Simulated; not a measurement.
# How Fe converges under other mixers and occupations, part 2 of 2

Aim: run Fe with the default SCF settings, then change one group of settings at a time and see what moves: the number of iterations, the state or the numbers. System: Fe, its experimental structure (space group Im-3m); the cell holds 1 atom. Source: COD entry 9013479, which need not be the ambient phase.

DFT r2SCAN, PAW, plane waves, scalar-relativistic. The steps go on from the part before.

### 8 Cutoff 120 eV

The COD cell was measured well above room temperature, so it is larger than a cold one.

The input, input.yaml:

```yaml
crystal:
  lattice:
    - [-1.4455, 1.4455, 1.4455]
    - [1.4455, -1.4455, 1.4455]
    - [1.4455, 1.4455, -1.4455]
  atoms:
    - { symbol: Fe, position: [0.0, 0.0, 0.0], spin: 4.0 }
magnetization:
  spin_polarized: true
hamiltonian:
  xc: r2scan
  pseudopotentials: { kind: paw }
basis:
  ecutwfc: 120
kpoints:
  mp_grid: { grid: [11, 11, 11] }
scf:
  occupations: { method: gaussian, width: 0.05 }
  lower_state_search: "off"
  max_iter: 100
output:
  forces: true
  stress: true
```

Command:

```
dft run input.yaml --threads 2 --pin off --max-ram 5120MiB --backend cpu --events-out ev --progress --plain --runs-dir out
```

Log:

```text
Warning: basis.ecutwfc = 120 eV is below the records' recommended 500 eV, and the density's cutoff is lower with it unless basis.ecutrho_ratio is high enough to keep the records' density cutoff: compare with a run at a higher cutoff
[... 10 lines as in an earlier run ...]
Basis set: ecut = 120 eV, 43 PW (Γ), exchange–correlation on 36×36×36 points (64 copies of the dense FFT grid, shifted against one another)
[... 10 lines as in an earlier run ...]
Starting moments: Σ|m| = 4 μB on 1 of 1 site
[... 2 lines as in an earlier run ...]
SCF iter   1: F=-4185.930123 eV  HF=-4345.442851 eV  |F-HF|=1.60e2  |Δ(HF+E_count)|=         —  Δρ=1.13e0 (↑1.13e0 ↓4.56e-1)  dr2=1.67e2  dr2_τ=1.26e0  dr2_m=1.48e1  M=1.269 μB ∫|m|=1.280 μB  β_m=0.30  ethr=3.10e-3  ⟨swp⟩=1.0  Hψ=4070  notcnv=0
preconditioner: auto → none  [insulator: Δε(μ)=0.078 eV  Ē_g=14.555 eV  σ=0.050 eV  W_gap=0.60  n_scr=0 (ndim 8)  ℏωp=30.2 eV  f_vac=0.000  D(μ)=0.87/eV (n_scr^D=12)  ε∞_Penn≈5.3]
SCF iter   2: F=-4250.537261 eV  HF=-4275.792955 eV  |F-HF|=2.53e1  |Δ(HF+E_count)|=    6.96e1  Δρ=6.31e-1 (↑6.31e-1 ↓1.63e-1)  dr2=2.38e1  dr2_τ=1.21e0  dr2_m=1.08e1  M=1.476 μB ∫|m|=1.477 μB  β_m=0.47  ethr=3.10e-3  ⟨swp⟩=2.9  Hψ=4671  notcnv=0  defer=135
Mixer restart at iter 2: flushing history
spin-set hold released at iteration 2 (the charge has settled, or the pull on large starting moments outlasts its swing): the magnetisation degrees of freedom join the quasi-Newton model from the next iteration; the mixer history was flushed
SCF iter   3: F=-4260.633175 eV  HF=-4265.033992 eV  |F-HF|=4.40e0  |Δ(HF+E_count)|=    1.08e1  Δρ=3.44e-1 (↑3.44e-1 ↓1.38e-1)  dr2=4.58e0  dr2_τ=2.78e-1  dr2_m=4.40e0  M=1.022 μB ∫|m|=1.023 μB  β_m=0.46  ethr=3.10e-3  ⟨swp⟩=2.2  Hψ=4056  notcnv=0  defer=132  κ⁻¹=1.0e0(r=1)
SCF iter   4: F=-4263.520490 eV  HF=-4262.781102 eV  |F-HF|=7.39e-1  |Δ(HF+E_count)|=    2.25e0  Δρ=1.07e-1 (↑9.81e-2 ↓1.07e-1)  dr2=7.52e-1  dr2_τ=4.07e-2  dr2_m=8.25e-1  M=0.376 μB ∫|m|=0.376 μB  β_m=0.30  ethr=3.10e-3  ⟨swp⟩=2.3  Hψ=3908  notcnv=0  defer=134  κ⁻¹=1.1e-2(r=2)
SCF iter   5: F=-4263.672117 eV  HF=-4263.526929 eV  |F-HF|=1.45e-1  |Δ(HF+E_count)|=   7.46e-1  Δρ=3.01e-2 (↑3.01e-2 ↓1.55e-2)  dr2=1.69e-2  dr2_τ=9.23e-3  dr2_m=5.56e-2  M=0.079 μB ∫|m|=0.079 μB  β_m=1.20  ethr=3.10e-3  ⟨swp⟩=2.0  Hψ=3054  notcnv=0  defer=140  κ⁻¹=1.1e-3(r=3)
SCF iter   6: F=-4263.677370 eV  HF=-4263.598236 eV  |F-HF|=7.91e-2  |Δ(HF+E_count)|=   7.13e-2  Δρ=5.73e-3 (↑5.01e-3 ↓5.73e-3)  dr2=4.47e-3  dr2_τ=2.07e-4  dr2_m=1.15e-3  M=0.080 μB ∫|m|=0.080 μB  β_m=1.20  ethr=1.06e-4  ⟨swp⟩=2.0  Hψ=2987  notcnv=0  defer=142  κ⁻¹=5.7e-4(r=4)
SCF iter   7: F=-4263.680576 eV  HF=-4263.656707 eV  |F-HF|=2.39e-2  |Δ(HF+E_count)|=   5.85e-2  Δρ=1.78e-3 (↑1.78e-3 ↓1.06e-3)  dr2=3.77e-4  dr2_τ=1.46e-5  dr2_m=8.46e-5  M=0.040 μB ∫|m|=0.040 μB  β_m=1.20  ethr=2.79e-5  ⟨swp⟩=1.4  Hψ=2109  notcnv=0  defer=138  κ⁻¹=1.8e-5(r=5)
SCF iter   8: F=-4263.680934 eV  HF=-4263.665180 eV  |F-HF|=1.58e-2  |Δ(HF+E_count)|=   8.47e-3  Δρ=9.62e-4 (↑9.62e-4 ↓7.36e-4)  dr2=6.20e-5  dr2_τ=4.99e-6  dr2_m=2.70e-5  M=0.038 μB ∫|m|=0.038 μB  β_m=1.20  ethr=2.36e-6  ⟨swp⟩=1.8  Hψ=2259  notcnv=0  defer=138  κ⁻¹=2.6e-6(r=6)
SCF iter   9: F=-4263.681250 eV  HF=-4263.674491 eV  |F-HF|=6.76e-3  |Δ(HF+E_count)|=   9.31e-3  Δρ=9.67e-4 (↑9.45e-4 ↓9.67e-4)  dr2=2.39e-5  dr2_τ=6.06e-6  dr2_m=7.38e-5  M=0.032 μB ∫|m|=0.032 μB  β_m=1.20  ethr=3.88e-7  ⟨swp⟩=2.1  Hψ=2281  notcnv=0  defer=138  κ⁻¹=3.4e-7(r=7)
SCF iter  10: F=-4263.681560 eV  HF=-4263.680187 eV  |F-HF|=1.37e-3  |Δ(HF+E_count)|=   5.70e-3  Δρ=1.04e-3 (↑1.04e-3 ↓8.57e-4)  dr2=1.35e-5  dr2_τ=6.98e-6  dr2_m=8.80e-5  M=0.020 μB ∫|m|=0.020 μB  β_m=1.20  ethr=1.49e-7  ⟨swp⟩=2.0  Hψ=2330  notcnv=0  defer=138  κ⁻¹=5.1e-8(r=8)
SCF iter  11: F=-4263.681669 eV  HF=-4263.681188 eV  |F-HF|=4.81e-4  |Δ(HF+E_count)|=   1.00e-3  Δρ=5.53e-4 (↑5.53e-4 ↓4.15e-4)  dr2=6.23e-6  dr2_τ=1.80e-6  dr2_m=2.10e-5  M=0.011 μB ∫|m|=0.011 μB  β_m=1.15  ethr=8.43e-8  ⟨swp⟩=2.0  Hψ=1924  notcnv=0  defer=138  κ⁻¹=1.1e-7(r=8)
SCF iter  12: F=-4263.681716 eV  HF=-4263.681687 eV  |F-HF|=2.87e-5  |Δ(HF+E_count)|=   4.99e-4  Δρ=5.10e-5 (↑4.86e-5 ↓5.10e-5)  dr2=1.39e-7  dr2_τ=2.51e-8  dr2_m=1.03e-7  M=0.002 μB ∫|m|=0.002 μB  β_m=1.20  ethr=3.89e-8  ⟨swp⟩=2.0  Hψ=1983  notcnv=0  defer=138  κ⁻¹=1.4e-7(r=8)
SCF iter  13: F=-4263.681717 eV  HF=-4263.681706 eV  |F-HF|=1.09e-5  |Δ(HF+E_count)|=   1.88e-5  Δρ=3.40e-5 (↑3.40e-5 ↓2.81e-5)  dr2=4.41e-8  dr2_τ=5.01e-9  dr2_m=6.35e-8  M=0.001 μB ∫|m|=0.001 μB  β_m=1.20  ethr=6.25e-10  ⟨swp⟩=2.9  Hψ=3592  notcnv=0  κ⁻¹=2.8e-7(r=8)
SCF iter  14: F=-4263.681717 eV  HF=-4263.681713 eV  |F-HF|=4.49e-6  |Δ(HF+E_count)|=   6.85e-6  Δρ=1.25e-5 (↑1.25e-5 ↓7.76e-6)  dr2=5.50e-9  dr2_τ=4.15e-10  dr2_m=7.23e-9  M=0.001 μB ∫|m|=0.001 μB  β_m=1.20  ethr=2.75e-10  ⟨swp⟩=2.7  Hψ=3243  notcnv=0  κ⁻¹=3.2e-7(r=8)
SCF iter  15: F=-4263.681718 eV  HF=-4263.681717 eV  |F-HF|=8.43e-7  |Δ(HF+E_count)|=   3.84e-6  Δρ=7.09e-6 (↑6.83e-6 ↓7.09e-6)  dr2=4.52e-10  dr2_τ=2.63e-10  dr2_m=4.97e-9  M=0.000 μB ∫|m|=0.000 μB  β_m=1.20  ethr=3.44e-11  ⟨swp⟩=2.8  Hψ=3351  notcnv=0  κ⁻¹=4.0e-7(r=8)
SCF iter  16: F=-4263.681718 eV  HF=-4263.681717 eV  |F-HF|=5.53e-7  |Δ(HF+E_count)|=   3.11e-7  Δρ=4.66e-6 (↑4.66e-6 ↓4.40e-6)  dr2=3.09e-10  dr2_τ=9.57e-11  dr2_m=1.99e-9  M=0.000 μB ∫|m|=0.000 μB  β_m=1.20  ethr=2.82e-12  ⟨swp⟩=2.0  Hψ=2922  notcnv=0  κ⁻¹=5.8e-7(r=8)
iter 17 did not close the SCF: its close was put off for a magnetic moment that had not settled (scf_convergence_deferred on its scf_iter line)
SCF iter  17: F=-4263.681718 eV  HF=-4263.681718 eV  |F-HF|=8.63e-8  |Δ(HF+E_count)|=   4.93e-7  Δρ=2.39e-6 (↑2.29e-6 ↓2.39e-6)  dr2=3.26e-11  dr2_τ=3.11e-11  dr2_m=5.74e-10  M=0.000 μB ∫|m|=0.000 μB  β_m=1.20  ethr=1.93e-12  ⟨swp⟩=2.0  Hψ=2928  notcnv=0  κ⁻¹=6.3e-7(r=8)
SCF iter  18: F=-4263.681718 eV  HF=-4263.681718 eV  |F-HF|=4.03e-10  |Δ(HF+E_count)|=   9.16e-8  Δρ=1.94e-7 (↑1.68e-7 ↓1.94e-7)  dr2=6.20e-13  dr2_τ=2.36e-13  dr2_m=3.00e-12  M=0.000 μB ∫|m|=0.000 μB  ethr=1.00e-12  ⟨swp⟩=1.0  Hψ=4374  notcnv=0
WARN: the starting moments were not kept: the SCF closed with an absolute magnetisation of 7.7e-6 μB, where they sum to 4 μB in size (1 site). That is at most 0.1 of that sum. Measured as dr2_m measures the in/out step, that magnetisation stands 3.8e-11 eV from none, at or under the dr2_threshold of 1.0e-7 eV: it is no larger than a step whose dr2_m would equal this threshold. The system may hold no moment; this SCF shows only that its start led to no more than that. To try another start: raise the starting moments (crystal.atoms[].spin, magnetization.per_species, magnetization.initial_magnetization, or on a non-collinear deck that types none of these the spinor_matrix: blocks that start its atoms; where the total moment is fixed, keep their sum and leave initial_magnetization as it is; typed ones take the place of any that the run laid by itself, positive ones on a crystal's lanthanoids without a Hubbard term where scf.initial_density.shell_occupations: [] is typed) or, if the notice of its spin-set hold's release reads "site moments contracting" or "site moments show no strong build", lengthen the hold (scf.mixing.spin_hold: { on: { confirm: 4 } }). Each may lead to a state that holds a moment. A second SCF, from the converged charge density, with the starting moments and any scf.initial_density.shell_occupations laid on it anew, would have followed, and was not run: the deck does not ask for one (magnetization.retry_lost_moments is false, the default). To let it run, set magnetization.retry_lost_moments: true and run the deck again, where that key's refused combinations let it; where memory then withholds it, that run's warning says so.
SCF 1 converged in 18 iterations: F = -4263.681718 eV  dr2 = 6.20e-13
[... 1 line as in an earlier run ...]
SCF converged after 18 iterations
Magnetization: 0.0000 μB (8.0000 up, 8.0000 down)
Absolute magnetization: 0.0000 μB (∫|ρ↑−ρ↓|, with the PAW one-centre terms)
Spin contamination: 0.0000 ħ² per cell (⟨S²⟩ above its minimum at these occupations)
Per-site moments (μB) at R_I (Å): [(6.706467661624804e-6, 1.0327677699655853)]
Free energy (F): -4263.681718 eV
Harris-Foulkes:  -4263.681718 eV  (|F-HF|=4.03e-10)
Internal energy: -4263.680494 eV  (E = F + TS)
E sigma→0 (E₀):  -4263.681106 eV
Entropy (-TS):   -0.001224 eV (-1.224 meV/atom)
Fermi energy:    23.057337 eV
--- Per-component energies (eV) ---
  E_band       = -376.951758
  E_kinetic    = 534.625084
  E_local      = -1740.813718  (includes V_loc(G=0)·N_el)
  E_nonlocal   = 146.461700
  E_hartree    = 604.657396
  E_xc         = -140.462748
  E_vxc        = -206.498588  (∫ρ·V_xc dr)
  E_paw        = -1347.569693  (= ΣΔE_a)
  E_vpaw       = -333.638545  (= ΣTr[D̂ρ^β])
  E_aug_tail   = -0.098811  (compensation charges beyond the density's cutoff)
  E_vtau       = 13.696338  (kinetic-family band-sum trace: ∫τ·v_τ [+ j·A + Jᵃ·Aᵃ] dr)
  E_ewald      = -2320.190228
  E_core_change = -0.289475  (= ΣΔE_core)
  E_smearing   = -0.001224  (= −TS)
  E_closure    = 0.000000  (closes the sum)
  Σ components = -4263.681718   (vs F -4263.681718, Δ=0.00e0)
--- Forces (eV/Å), atoms counted from 1 ---
  atom   1  Fe    -0.00000000    -0.00000000    -0.00000000
  max |Σ_I F_I| component: 2.62e-32 eV/Å
--- Stress (GPa, compression-positive) ---
     -525.041412       0.000000       0.000000
        0.000000    -525.041412       0.000000
       -0.000000      -0.000000    -525.041412
  P = ⅓ Tr σ = -525.0414 GPa (-5250.414 kbar)
```

It took 1.1 s on 2 threads of Arm Neoverse V1, shared host; peak memory 0.24 GiB.

Compared with step 2: free energy shifted by +222208 meV/atom, so these numbers say nothing of the material, pressure -525.0 GPa against -6.2, moments Fe1 0.00 μB against Fe1 2.78; 18 iterations in place of 12.

The setting is a deliberately weak one: read the shift, not the values.

### 9 Direct minimisation

input.yaml, as its differences from that of step 8:

```diff
@@ -13,3 +13,3 @@
 basis:
-  ecutwfc: 120
+  ecutwfc: 500
 kpoints:
@@ -19,3 +19,4 @@
   lower_state_search: "off"
-  max_iter: 100
+  algorithm: direct_min
+  max_iter: 150
 output:
```

Command:

```
dft run input.yaml --threads 2 --pin off --max-ram 5120MiB --backend cpu --events-out ev --progress --plain --runs-dir out
```

Log (excerpt; [...] marks lines left out):

```text
[... 21 lines as in an earlier run ...]
Starting moments: Σ|m| = 4 μB on 1 of 1 site
[... 2 lines as in an earlier run ...]
[...]
SCF iter   1: F=-4485.635219 eV  HF=-4484.960209 eV  |F-HF|=6.75e-1  |Δ(HF+E_count)|=         —  Δρ=9.35e-2 (↑9.35e-2 ↓5.94e-2)  dr2=1.83e-1  dr2_τ=5.40e-2  dr2_m=6.16e-1  M=2.995 μB ∫|m|=3.037 μB  β_m=0.30  ethr=1.16e-3  ⟨swp⟩=3.3  Hψ=8697  notcnv=0
[...]
spin-set hold released at iteration 6 (site moments contracting): the magnetisation degrees of freedom join the quasi-Newton model from the next iteration; the mixer history was flushed
[...]
SCF iter  10: F=-4485.889821 eV  HF=-4485.889821 eV  |F-HF|=2.62e-9  |Δ(HF+E_count)|=   1.24e-6  Δρ=5.08e-6 (↑5.08e-6 ↓4.90e-6)  dr2=3.64e-9  dr2_τ=1.49e-10  dr2_m=1.11e-9  M=2.609 μB ∫|m|=2.971 μB  ethr=3.78e-9  ⟨swp⟩=3.5  Hψ=3048  notcnv=0
[...]
this state was not tested for a lower state beside it, because a direct minimisation reached the state, and no test of it is asked (direct_minimisation; see scf.lower_state_search)
SCF converged after 10 iterations
Magnetization: 2.6089 μB (9.3044 up, 6.6956 down)
Absolute magnetization: 2.9722 μB (∫|ρ↑−ρ↓|, with the PAW one-centre terms)
Spin contamination: 0.1356 ħ² per cell (⟨S²⟩ above its minimum at these occupations)
Per-site moments (μB) at R_I (Å): [(2.781544243863769, 1.0327677699655853)]
Free energy (F): -4485.889821 eV
[...]
E sigma→0 (E₀):  -4485.889473 eV
Entropy (-TS):   -0.000697 eV (-0.697 meV/atom)
Fermi energy:    17.232195 eV
[... 30 lines left out: energy terms, forces, stress, bands ...]
```

Wall time 4.2 s (2 threads of Arm Neoverse V1, shared host); peak memory 0.33 GiB.

Compared with step 2: the same free energy; 10 iterations in place of 12.

### 10 Fermi–Dirac width 0.003 eV, no switch to direct minimisation

input.yaml, as its differences from that of step 9:

```diff
@@ -17,6 +17,7 @@
 scf:
-  occupations: { method: gaussian, width: 0.05 }
+  occupations: { method: fermi_dirac, width: 0.003 }
   lower_state_search: "off"
-  algorithm: direct_min
-  max_iter: 150
+  algorithm: density_mixing
+  max_iter: 100
+  mixing: {}
 output:
```

Command:

```
dft run input.yaml --threads 2 --pin off --max-ram 5120MiB --backend cpu --events-out ev --progress --plain --runs-dir out
```

Log (excerpt; [...] marks lines left out):

```text
[... 21 lines as in an earlier run ...]
Starting moments: Σ|m| = 4 μB on 1 of 1 site
[... 2 lines as in an earlier run ...]
[...]
SCF iter   1: F=-4485.635826 eV  HF=-4485.467627 eV  |F-HF|=1.68e-1  |Δ(HF+E_count)|=         —  Δρ=7.72e-2 (↑7.72e-2 ↓4.30e-2)  dr2=2.52e-1  dr2_τ=1.59e-2  dr2_m=3.49e-1  M=3.032 μB ∫|m|=3.151 μB  β_m=1.20  ethr=1.57e-3  ⟨swp⟩=1.0  Hψ=11058  notcnv=0
[...]
[... 1 line as in an earlier run ...]
[...]
SCF iter  13: F=-4485.889536 eV  HF=-4485.889535 eV  |F-HF|=9.67e-8  |Δ(HF+E_count)|=   1.91e-7  Δρ=1.10e-5 (↑5.15e-6 ↓1.10e-5)  dr2=1.68e-8  dr2_τ=1.07e-10  dr2_m=2.21e-9  M=2.609 μB ∫|m|=2.972 μB  ethr=5.29e-10  ⟨swp⟩=3.2  Hψ=3837  notcnv=0
[...]
[... 1 line as in an earlier run ...]
SCF converged after 13 iterations
Magnetization: 2.6086 μB (9.3043 up, 6.6957 down)
Absolute magnetization: 2.9723 μB (∫|ρ↑−ρ↓|, with the PAW one-centre terms)
Spin contamination: 0.1357 ħ² per cell (⟨S²⟩ above its minimum at these occupations)
Per-site moments (μB) at R_I (Å): [(2.7814432374146074, 1.0327677699655853)]
Free energy (F): -4485.889536 eV
[...]
E sigma→0 (E₀):  -4485.889522 eV
Entropy (-TS):   -0.000028 eV (-0.028 meV/atom)
Fermi energy:    17.215856 eV
[...]
--- Forces (eV/Å), atoms counted from 1 ---
  atom   1  Fe    -0.00000000     0.00000000     0.00000000
[...]
--- Stress (GPa, compression-positive) ---
       -6.204809       0.000000       0.000000
       -0.000000      -6.204809       0.000000
       -0.000000       0.000000      -6.204809
  P = ⅓ Tr σ = -6.2048 GPa (-62.048 kbar)
```

Run time: 2.7 s. Hardware: 2 threads of Arm Neoverse V1, shared host; peak memory 0.3 GiB.

13 iterations against 12; free energy shifted by +0.3 meV/atom, zero-width estimate unchanged.

### 11 Broyden, β 0.5, preconditioner Kerker scaled by the density of states

input.yaml, as its differences from that of step 10:

```diff
@@ -17,3 +17,3 @@
 scf:
-  occupations: { method: fermi_dirac, width: 0.003 }
+  occupations: { method: gaussian, width: 0.05 }
   lower_state_search: "off"
@@ -21,3 +21,3 @@
   max_iter: 100
-  mixing: {}
+  mixing: { algorithm: broyden, beta: 0.5, preconditioner: kerker_dos }
 output:
```

Command:

```
dft run input.yaml --threads 2 --pin off --max-ram 5120MiB --backend cpu --events-out ev --progress --plain --runs-dir out
```

Log (excerpt; [...] marks lines left out):

```text
[... 21 lines as in an earlier run ...]
Starting moments: Σ|m| = 4 μB on 1 of 1 site
[... 2 lines as in an earlier run ...]
spin=Collinear: DOS-adaptive Kerker preconditioning applied to the charge; magnetization (m = ρ↑ − ρ↓) channel mixes plain (no charge-response kernel on spin).
[... 1 line as in an earlier run ...]
SCF iter   1: F=-4485.639826 eV  HF=-4485.468710 eV  |F-HF|=1.71e-1  |Δ(HF+E_count)|=         —  Δρ=7.78e-2 (↑7.78e-2 ↓4.35e-2)  dr2=2.53e-1  dr2_τ=1.62e-2  dr2_m=3.56e-1  M=3.025 μB ∫|m|=3.146 μB  β_m=2.00  ethr=1.58e-3  ⟨swp⟩=1.0  Hψ=10953  notcnv=0
[...]
[... 1 line as in an earlier run ...]
[...]
SCF iter  14: F=-4485.889821 eV  HF=-4485.889821 eV  |F-HF|=9.65e-8  |Δ(HF+E_count)|=   2.32e-7  Δρ=1.30e-5 (↑1.30e-5 ↓9.59e-6)  dr2=9.81e-9  dr2_τ=1.16e-9  dr2_m=7.85e-9  M=2.609 μB ∫|m|=2.971 μB  ethr=4.76e-10  ⟨swp⟩=3.5  Hψ=4015  notcnv=0
[...]
[... 1 line as in an earlier run ...]
SCF converged after 14 iterations
Magnetization: 2.6089 μB (9.3044 up, 6.6956 down)
Absolute magnetization: 2.9722 μB (∫|ρ↑−ρ↓|, with the PAW one-centre terms)
Spin contamination: 0.1356 ħ² per cell (⟨S²⟩ above its minimum at these occupations)
Per-site moments (μB) at R_I (Å): [(2.7815092066132556, 1.0327677699655853)]
Free energy (F): -4485.889821 eV
[...]
E sigma→0 (E₀):  -4485.889473 eV
Entropy (-TS):   -0.000697 eV (-0.697 meV/atom)
Fermi energy:    17.231955 eV
[... 25 lines left out: energy terms, forces, stress ...]
```

Wall time 2.6 s (2 threads of Arm Neoverse V1, shared host); peak memory 0.3 GiB.

14 iterations against 12; the same free energy.

### 12 Comparison

```tsv
step	settings	iterations	time	against the default run
2	default SCF settings	12	2.9 s	reference
3	Gaussian smearing, width 0.3 eV	12	2.3 s	free energy shifted by -15.7 meV/atom, zero-width estimate shifted by +0.4 meV/atom, pressure -5.5 GPa against -6.2
4	one k-point (Gamma), no switch to direct minimisation	10	0.74 s	free energy shifted by -9137 meV/atom, pressure 14.0 GPa against -6.2, moments Fe1 3.83 μB against Fe1 2.78
5	Broyden, β 0.3, history 3, no preconditioner	13	2.4 s	the same free energy
6	iteration limit 15	12	2.4 s	the same free energy
7	Anderson, β 0.5, history 8, no preconditioner	12	2.4 s	the same free energy
8	cutoff 120 eV	18	1.1 s	free energy shifted by +222208 meV/atom, so these numbers say nothing of the material, pressure -525.0 GPa against -6.2, moments Fe1 0.00 μB against Fe1 2.78
9	direct minimisation	10	4.2 s	the same free energy
10	Fermi–Dirac width 0.003 eV, no switch to direct minimisation	13	2.7 s	free energy shifted by +0.3 meV/atom, zero-width estimate unchanged
11	Broyden, β 0.5, preconditioner Kerker scaled by the density of states	14	2.6 s	the same free energy
```

Decimal logarithm of the largest residual (eV) by iteration, counted through all cycles of a run (8 of the 10 runs):

| iteration | step 2 | step 3 | step 4 | step 5 | step 6 | step 7 | step 8 | step 9 |
| --- | --- | --- | --- | --- | --- | --- | --- | --- |
| 1 | -0.4 | -0.4 | -0.9 | -0.4 | -0.4 | -0.4 | 2.2 | -0.2 |
| 2 | -2.1 | -2.0 | -1.6 | -2.1 | -2.1 | -0.6 | 1.4 | -0.5 |
| 3 | -2.4 | -2.5 | -1.8 | -2.4 | -2.4 | -1.8 | 0.7 | -0.8 |
| 4 | -2.5 | -2.7 | -2.9 | -2.5 | -2.5 | -2.2 | -0.1 | -1.0 |
| 5 | -3.3 | -3.4 | -3.9 | -3.3 | -3.3 | -2.9 | -1.3 | -1.1 |
| 6 | -3.6 | -3.7 | -5.1 | -3.6 | -3.6 | -3.5 | -2.3 | -1.3 |
| 7 | -3.6 | -4.8 | -5.8 | -3.6 | -3.6 | -4.4 | -3.4 | -2.8 |
| 9 | -6.1 | -5.6 | -7.7 | -5.7 | -6.1 | -5.5 | -4.1 | -5.8 |
| 10 | -5.9 | -6.9 | -8.3 | -6.2 | -5.9 | -6.5 | -4.1 | -8.4 |
| 12 | -7.7 | -9.0 | - | -8.4 | -7.7 | -7.4 | -6.9 | - |
| 13 | - | - | - | -8.8 | - | - | -7.2 | - |
| 15 | - | - | - | - | - | - | -8.3 | - |
| 16 | - | - | - | - | - | - | -8.7 | - |
| 18 | - | - | - | - | - | - | -11.5 | - |

### 13 Outcome

The summary covers parts 1 to 2.

```
                                                                                             quantity                                                                                                 value
                                                                                          default run  12 iterations, ferromagnetic, site moments Fe1 2.78 μB, total 2.61 μB per cell, no gap on the k-mesh
fewest iterations to that state among the runs shown (an iteration of direct minimisation costs more)                                                                              10 (direct minimisation)
                                                                                most iterations to it                            14 (Broyden, β 0.5, preconditioner Kerker scaled by the density of states)
                                          runs that end in another state, among changes of path alone                                                                                                     0
                               largest shift of the free energy by occupations, cutoff, mesh or field                                                                      +222208 meV/atom (cutoff 120 eV)
```

In words: The default and the runs that change only the path, 6 in all, end in one state, in 10 to 14 iterations. Occupations, cutoff, mesh and fields change the problem that is solved, not just the path; the largest shift here is that of “cutoff 120 eV”. Other settings tried on this cell gave no result: iteration limit 10 (not converged after 10 iterations, still settling). Counts include iterations that the program adds to test a close, so a difference of one or two ranks nothing. The starting density is a sum of atomic densities.
